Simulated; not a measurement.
# YbNi2 (Fd-3m): further runs

One crystal, YbNi2, is run at these levels: PBE; tasks: single point.

Program: an electronic-structure code. These are calculated values, not measurements. Logs are shortened: lines on timing, memory, paths and dates and some standing lists are left out, and cuts for length are marked.

## 1. The undisturbed crystal

Symmetry: Fd-3m, No. 227, cubic system. The conventional cell has a = 7.099 Å, b = 7.099 Å, c = 7.099 Å, α = 90.00°, β = 90.00°, γ = 90.00°. Yb (site symmetry -43m) has 12 Ni at 2.94 Å and 4 Yb at 3.07 Å as nearest neighbours. Ni (site symmetry -3m) has 6 Ni at 2.51 Å as nearest neighbours.

## 2. Single point, PBE, non-collinear spin, ferromagnetic start, spin-orbit coupling, 14.01 Å³/atom (volume scaled by 0.94)

Contents of input.yaml:

```yaml
crystal:
  lattice:
    - [0.0, 3.4770408929, 3.4770408929]
    - [3.4770408929, 0.0, 3.4770408929]
    - [3.4770408929, 3.4770408929, 0.0]
  atoms:
    - { symbol: Yb, position: [0.75, 0.75, 0.75], spin: 1.0, spin_axis: [0.707, 0.707, 0.0] }
    - { symbol: Yb, position: [0.5, 0.5, 0.5], spin: 1.0, spin_axis: [0.707, 0.707, 0.0] }
    - { symbol: Ni, position: [0.125, 0.625, 0.125], spin: 1.0, spin_axis: [0.707, 0.707, 0.0] }
    - { symbol: Ni, position: [0.125, 0.125, 0.625], spin: 1.0, spin_axis: [0.707, 0.707, 0.0] }
    - { symbol: Ni, position: [0.625, 0.125, 0.125], spin: 1.0, spin_axis: [0.707, 0.707, 0.0] }
    - { symbol: Ni, position: [0.125, 0.125, 0.125], spin: 1.0, spin_axis: [0.707, 0.707, 0.0] }
hamiltonian:
  xc: pbe
  pseudopotentials: { kind: paw_fr }
magnetization:
  noncollinear: true
  spin_orbit: true
kpoints:
  mp_grid: { grid: [7, 7, 7] }
scf:
  occupations: { method: fermi_dirac, width: 0.05 }
output:
  forces: true
  stress: true
  eigenvalues: true
```

Potentials or basis: built-in PAW.

Run with:

```bash
$ dft run input.yaml --threads 2 --pin off --max-ram 5120MiB --backend cpu --events-out ev --progress --plain --runs-dir out
```

Log:

```text
Warning: output.stress: scf.convergence.dr2_threshold = 1e-7 eV (the SCF's general default) is looser than the 6e-10 eV advised for a printed stress (1e-10 eV for each atom of the cell: 6). What an SCF threshold leaves in a stress goes as its square root, and in the free energy as the threshold itself, and one threshold admits the most on a small cell: of the crystals measured, under no hybrid functional and no lock of the moments, on runs that ended without the residual-converged pass, on stresses that held no estimate of that error, the worst erred by over 100 MPa in a component at 1e-7 eV an atom and by under 5 at 1e-10. Set scf.convergence.dr2_threshold to 6e-10 eV or tighter. The threshold is an SCF's pass mark: one that does not reach it within its budget of iterations ends unconverged, or closes short of it on a stop that the run arms, and scf.convergence.dr2_threshold's page says what that costs each kind of run
Warning: RAYON_NUM_THREADS=2 ignored (pool sized by the plan → 2); use --threads N
Engine: dft, x86_64-unknown-linux-gnu
Pseudopotentials: kind: paw_fr
Pseudopotential: Yb, paw_fr, valence charge 24, recommended cutoff 420 eV (normal), Yb.paw#standard-fr
Pseudopotential: Ni, paw_fr, valence charge 18, recommended cutoff 420 eV (normal), Ni.paw#standard-fr
Functional definition: PBE
  parameter kappa = 0.804
  parameter beta = 0.06672455060314922
  exchange = pbe_x(kappa = kappa, mu = beta*pi^2/3)
  correlation = pbe_c(beta = beta)
Crystal: 6 atoms, lattice volume = 84.074 Å³
Basis set: ecut = 420 eV, 1639 PW (Γ), exchange–correlation on 72×72×72 points (8 copies of the dense FFT grid, shifted against one another)
Bands: 144, of which v1, the nominal top of the filled ones, is band 120 counted from 1 (119 counted from 0)
Symmetry: 4 space group operations + 4 with time reversal
Magnetic group: BNS 74.559 (UNI 657), of the structure as read, at distance tolerance 4.4e-5 Å
k-points: 64 of 343 (time reversal used)
Projection manifold: j_resolved (fully-relativistic pseudo-atomic orbitals)
Non-local potential: Yb, projectors of the file, l = 0: 3, l = 1: 4, l = 2: 4, l = 3: 6
Non-local potential: Ni, projectors of the file, l = 0: 3, l = 1: 4, l = 2: 6, l = 3: 2
PAW form: soft (Blöchl's): semilocal exchange-correlation on the pseudo side does not see the compensation charge
[... 93 lines left out ...]
  E_kinetic    = 1878.000138
  E_local      = -23823.319282  (includes V_loc(G=0)·N_el)
  E_nonlocal   = 3590.508225
  E_hartree    = 10176.492404
  E_xc         = -681.599218
  E_vxc        = -865.094587  (∫ρ·V_xc dr)
  E_paw        = -21234.880131  (= ΣΔE_a)
  E_vpaw       = -1831.327448  (= ΣTr[D̂ρ^β])
  E_aug_tail   = 0.002011  (compensation charges beyond the density's cutoff)
  E_ewald      = -20889.126679
  E_smearing   = -0.133940  (= −TS)
  E_closure    = -0.000000  (closes the sum)
  Σ components = -50984.056472   (vs F -50984.056472, Δ=0.00e0)
--- Forces (eV/Å), atoms counted from 1 ---
  atom   1  Yb    -0.00000000     0.00000000     0.00006638
  atom   2  Yb     0.00000000     0.00000000    -0.00006638
  atom   3  Ni     0.00000000    -0.00000000     0.00000000
  atom   4  Ni    -0.00000000     0.00000000     0.00000000
  atom   5  Ni     0.00000000    -0.00000000     0.00000000
  atom   6  Ni    -0.00000000     0.00000000     0.00000000
  max |Σ_I F_I| component: 8.13e-19 eV/Å
--- Stress (GPa, compression-positive) ---
        9.909539       0.000630       0.000000
        0.000630       9.909539       0.000000
        0.000000       0.000000       9.911150
  P = ⅓ Tr σ = 9.9101 GPa (99.101 kbar)
--- Band table (eV; the first three rows and the last of 64) ---
  k-point 0: bands = ["-84.1430", "-84.1410", "-84.1164", "-84.1164", "-84.1164", "-84.1145", "-84.1145", "-84.1144", "-46.0287", "-46.0287", "-46.0236", "-46.0235", "-46.0233", "-46.0232", "-45.9575", "-45.9570", "-43.9083", "-43.9075", "-43.8643", "-43.8636", "-43.8405", "-43.8402", "-43.8400", "-43.8397", "-43.7620", "-43.7618", "-43.7615", "-43.7613", "-43.7503", "-43.7498", "-43.7495", "-43.7490", "-32.6223", "-32.6195", "-32.4667", "-32.4638", "-9.5555", "-9.5536", "-9.1679", "-9.1660", "-3.5430", "-3.5430", "-3.5403", "-3.5397", "-2.8855", "-2.8855", "-2.8825", "-2.8819", "11.0252", "11.0254", "14.8787", "14.8796", "15.2185", "15.2203", "15.2470", "15.2474", "15.2482", "15.2487", "16.2507", "16.2514", "16.2639", "16.2648", "16.2660", "16.2669", "16.3972", "16.3973", "16.3981", "16.3983", "17.2034", "17.2052", "17.2056", "17.2068", "17.2093", "17.2139", "17.2145", "17.2171", "17.2229", "17.2240", "17.2263", "17.2313", "17.7977", "17.7981", "17.8012", "17.8017", "17.8438", "17.8552", "17.8978", "17.8983", "17.8985", "17.8992", "17.9873", "17.9880", "18.0431", "18.0432", "18.0436", "18.0437", "18.4480", "18.4481", "18.4482", "18.4483", "18.4675", "18.4908", "18.4915", "18.5001", "18.5006", "18.5735", "18.5742", "18.5794", "18.5895", "18.6092", "18.6115", "18.6662", "18.6779", "18.7269", "18.7549", "18.7576", "18.9394", "18.9405", "18.9913", "18.9923", "18.9938", "18.9948", "19.0486", "19.0772", "19.4101", "19.4102", "19.4120", "19.4122", "19.7774", "19.7777", "21.3981", "21.4001", "21.5670", "21.5674", "21.5678", "21.5685", "26.3778", "26.3783", "26.7141", "26.7149", "26.7154", "26.7165", "27.4740", "27.4781"]
  k-point 1: bands = ["-84.1420", "-84.1401", "-84.1173", "-84.1164", "-84.1164", "-84.1155", "-84.1145", "-84.1144", "-46.0278", "-46.0277", "-46.0235", "-46.0232", "-46.0217", "-46.0213", "-45.9599", "-45.9594", "-43.9050", "-43.9042", "-43.8627", "-43.8620", "-43.8401", "-43.8397", "-43.8368", "-43.8362", "-43.7648", "-43.7640", "-43.7623", "-43.7620", "-43.7553", "-43.7549", "-43.7512", "-43.7501", "-32.6166", "-32.6137", "-32.4725", "-32.4696", "-9.5428", "-9.5408", "-9.1850", "-9.1831", "-3.5595", "-3.5571", "-3.5111", "-3.5086", "-2.9196", "-2.9169", "-2.8667", "-2.8640", "11.2820", "11.2821", "14.9291", "14.9301", "15.2542", "15.2557", "15.2779", "15.2791", "15.2903", "15.2914", "16.1814", "16.1829", "16.2781", "16.2792", "16.2874", "16.2894", "16.3558", "16.3567", "16.3929", "16.3938", "17.1897", "17.1926", "17.2039", "17.2062", "17.2071", "17.2090", "17.2093", "17.2148", "17.2231", "17.2256", "17.2273", "17.2319", "17.6349", "17.6361", "17.6494", "17.6505", "17.7021", "17.7056", "17.8032", "17.8040", "17.8068", "17.8093", "17.8639", "17.8675", "17.9608", "17.9623", "18.0068", "18.0093", "18.2988", "18.3160", "18.3732", "18.3760", "18.3961", "18.4026", "18.4674", "18.4962", "18.5073", "18.5355", "18.5528", "18.5688", "18.5938", "18.6098", "18.6176", "18.6401", "18.6565", "18.6886", "18.7197", "18.7368", "18.8609", "18.8866", "18.9747", "18.9767", "19.1254", "19.1312", "19.1963", "19.2042", "19.3746", "19.3810", "19.6763", "19.6771", "19.8271", "19.8280", "21.3982", "21.3999", "21.5253", "21.5265", "22.2711", "22.2719", "26.5027", "26.5037", "26.5163", "26.5181", "26.8082", "26.8087", "27.3718", "27.3739"]
  k-point 2: bands = ["-84.1395", "-84.1375", "-84.1199", "-84.1180", "-84.1165", "-84.1164", "-84.1145", "-84.1144", "-46.0268", "-46.0266", "-46.0234", "-46.0230", "-46.0155", "-46.0149", "-45.9662", "-45.9657", "-43.8980", "-43.8971", "-43.8571", "-43.8563", "-43.8388", "-43.8385", "-43.8269", "-43.8263", "-43.7738", "-43.7728", "-43.7721", "-43.7715", "-43.7611", "-43.7605", "-43.7526", "-43.7513", "-32.6015", "-32.5987", "-32.4874", "-32.4846", "-9.5092", "-9.5073", "-9.2284", "-9.2265", "-3.5943", "-3.5918", "-3.4296", "-3.4271", "-3.0057", "-3.0030", "-2.8284", "-2.8257", "11.9956", "11.9956", "14.8562", "14.8570", "15.3315", "15.3323", "15.3631", "15.3638", "15.5202", "15.5212", "15.8532", "15.8545", "16.3103", "16.3110", "16.3265", "16.3275", "16.4566", "16.4581", "16.4625", "16.4642", "17.0513", "17.0532", "17.1585", "17.1602", "17.1788", "17.1816", "17.1934", "17.1970", "17.2196", "17.2218", "17.2233", "17.2271", "17.2500", "17.2516", "17.3873", "17.3897", "17.3904", "17.3914", "17.4379", "17.4384", "17.4527", "17.4540", "17.5372", "17.5376", "17.8298", "17.8351", "17.9221", "17.9242", "17.9962", "18.0019", "18.1224", "18.1251", "18.2071", "18.2082", "18.4110", "18.4760", "18.5088", "18.5390", "18.5429", "18.5528", "18.5851", "18.5945", "18.6046", "18.6335", "18.6562", "18.6695", "18.6741", "18.6874", "18.7166", "18.7408", "18.9731", "18.9751", "19.4917", "19.5034", "19.8271", "19.8298", "19.9315", "19.9347", "20.1233", "20.1243", "20.2767", "20.2783", "21.2813", "21.2829", "21.4508", "21.4519", "22.8313", "22.8325", "25.9994", "26.0003", "26.0748", "26.0762", "26.4116", "26.4122", "27.6196", "27.6200"]
  k-point 63: bands = ["-84.1303", "-84.1291", "-84.1285", "-84.1271", "-84.1164", "-84.1164", "-84.1145", "-84.1145", "-46.0247", "-46.0245", "-46.0237", "-46.0236", "-45.9923", "-45.9919", "-45.9891", "-45.9885", "-43.8771", "-43.8762", "-43.8612", "-43.8602", "-43.8188", "-43.8188", "-43.8053", "-43.8044", "-43.7975", "-43.7972", "-43.7914", "-43.7909", "-43.7691", "-43.7688", "-43.7620", "-43.7617", "-32.5482", "-32.5454", "-32.5406", "-32.5378", "-9.3867", "-9.3848", "-9.3669", "-9.3649", "-3.5856", "-3.5852", "-3.3998", "-3.3992", "-3.0251", "-3.0251", "-2.8417", "-2.8415", "13.9954", "13.9958", "14.1285", "14.1290", "15.5386", "15.5391", "15.6224", "15.6231", "16.0652", "16.0669", "16.1672", "16.1684", "16.2520", "16.2529", "16.3092", "16.3094", "16.3464", "16.3476", "16.5147", "16.5169", "16.6479", "16.6479", "16.6921", "16.6924", "16.7203", "16.7221", "16.8401", "16.8414", "16.9584", "16.9597", "17.0085", "17.0093", "17.1305", "17.1329", "17.1434", "17.1443", "17.2988", "17.3001", "17.3061", "17.3110", "17.3673", "17.3680", "17.4088", "17.4121", "17.4433", "17.4436", "17.4742", "17.4762", "17.8868", "17.8882", "17.9294", "17.9338", "18.0669", "18.0676", "18.1641", "18.1664", "18.5146", "18.5336", "18.5621", "18.5657", "18.5692", "18.5811", "18.5954", "18.6104", "18.6151", "18.6294", "18.6504", "18.6658", "18.6712", "18.6887", "18.7062", "18.7093", "18.9832", "18.9930", "19.3306", "19.3361", "20.5957", "20.5961", "21.0609", "21.0622", "21.8021", "21.8030", "22.0230", "22.0250", "22.2327", "22.2340", "23.0569", "23.0571", "24.0826", "24.0839", "25.1422", "25.1428", "25.3077", "25.3091", "25.4246", "25.4255"]
```

Run time: 6.6 min. Hardware: 2 threads of Intel Xeon 6975P-C (Granite Rapids), shared host; peak memory 1.8 GiB.

What came out:

```
Free energy            : -50984.0565 eV
Pressure               : 9.9 GPa
Band gap on the k mesh : none (metal or under the smearing width)
Net moment             : 0.02 μB per cell
Absolute moment        : 0.23 μB per cell
```

Caveat: without U or exact exchange the f levels are misplaced, which can close gaps and shift moments and volumes; the starting moments weren't kept; the thresholds are loose for stress.

## 3. Single point, PBE, non-collinear spin, ferromagnetic start, spin-orbit coupling, 14.31 Å³/atom (volume scaled by 0.96)

Changes to input.yaml since step 2:

```diff
@@ -2,5 +2,5 @@
   lattice:
-    - [0.0, 3.4770408929, 3.4770408929]
-    - [3.4770408929, 0.0, 3.4770408929]
-    - [3.4770408929, 3.4770408929, 0.0]
+    - [0.0, 3.5015279031, 3.5015279031]
+    - [3.5015279031, 0.0, 3.5015279031]
+    - [3.5015279031, 3.5015279031, 0.0]
   atoms:
```

Potentials or basis: built-in PAW.

Run with:

```bash
$ dft run input.yaml --threads 2 --pin off --max-ram 5120MiB --backend cpu --events-out ev --progress --plain --runs-dir out
```

Wall time 7 min (2 threads of Intel Xeon 6975P-C (Granite Rapids), shared host); peak memory 1.8 GiB.

It converged, with:

```
Free energy            : -50984.1495 eV
Pressure               : 6.8 GPa
Band gap on the k mesh : none (metal or under the smearing width)
Net moment             : 0.02 μB per cell
Absolute moment        : 0.25 μB per cell
```

Caveat: without U or exact exchange the f levels are misplaced, which can close gaps and shift moments and volumes; the starting moments weren't kept; the thresholds are loose for stress.

## 4. Single point, PBE, non-collinear spin, ferromagnetic start, spin-orbit coupling, 14.61 Å³/atom (volume scaled by 0.98)

Changes to input.yaml since step 3:

```diff
@@ -2,5 +2,5 @@
   lattice:
-    - [0.0, 3.5015279031, 3.5015279031]
-    - [3.5015279031, 0.0, 3.5015279031]
-    - [3.5015279031, 3.5015279031, 0.0]
+    - [0.0, 3.5256771346, 3.5256771346]
+    - [3.5256771346, 0.0, 3.5256771346]
+    - [3.5256771346, 3.5256771346, 0.0]
   atoms:
@@ -26 +26,5 @@
   eigenvalues: true
+  write_density: true
+  write_potential: true
+  elf: true
+  volumetric_format: npy
```

Run with:

```bash
$ dft run input.yaml --threads 2 --pin off --max-ram 5120MiB --backend cpu --events-out ev --progress --plain --runs-dir out
```

Run time: 7.9 min. Hardware: 2 threads of Intel Xeon 6975P-C (Granite Rapids), shared host; peak memory 1.8 GiB.

The run converged. Its results:

```yaml
Free_energy: -50984.2097 eV
Pressure: 4.0 GPa
Band_gap_on_the_k_mesh: none (metal or under the smearing width)
Net_moment: 0.02 μB per cell
Absolute_moment: 0.27 μB per cell
```

Caveat: without U or exact exchange the f levels are misplaced, which can close gaps and shift moments and volumes; the starting moments weren't kept; the thresholds are loose for stress.
